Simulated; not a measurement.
LaSb:

```
La Sb
1.0
     0.00000    3.24500    3.24500
     3.24500    0.00000    3.24500
     3.24500    3.24500    0.00000
La Sb
1 1
Direct
  0.00000 0.00000 0.00000
  0.50000 0.50000 0.50000
```

```yaml
Program: an electronic-structure code
Task: relaxation of cell and atoms
Functional: B3LYP
Potentials_or_basis: built-in PAW
Cutoff: "420 eV (not typed: the program's choice for these potentials)"
k_mesh: 4 × 4 × 4
Occupations: fermi-dirac, width 0.05 eV
Spin: no spin polarisation
```

At the start: volume 34.17 Å³/atom.

Task: Where does the relaxation end?

Result: It ends after 4 steps and the volume is 36.78 Å³/atom (+7.6 %); space group Fm-3m (No. 225, to 0.05 Å).

Step by step:
```
step  energy change (eV)  largest force (eV/Å)  volume (Å³)
   1              0.0000                0.0000        68.34
   2             -0.0360                0.0000        76.42
   3             -0.0537                0.0000        73.56
   4             -0.0543                0.0000        73.56
```

Final structure:
```yaml
crystal:
  lattice:
    - [0.00000, 3.32562, 3.32562]
    - [3.32562, 0.00000, 3.32562]
    - [3.32562, 3.32562, 0.00000]
  atoms:
    - { symbol: La, position: [0.00000, 0.00000, 0.00000] }
    - { symbol: Sb, position: [0.50000, 0.50000, 0.50000] }
```

Caveat: the magnetic or orbital state may not be the lowest; the plane-wave basis is chosen anew once the cell has moved, so the energies of steps on either side of that aren't comparable; the PAW data sets come from PBE, with cores solved anew for the run's functional, which leaves a small shift of forces and pressure.

The B3LYP cell relaxation behind this (2 atoms in its input) needed 57 s on one NVIDIA H100 GPU, with 2 threads of AMD EPYC 7R13 (Zen 3). The host was shared, and the program was a development build.
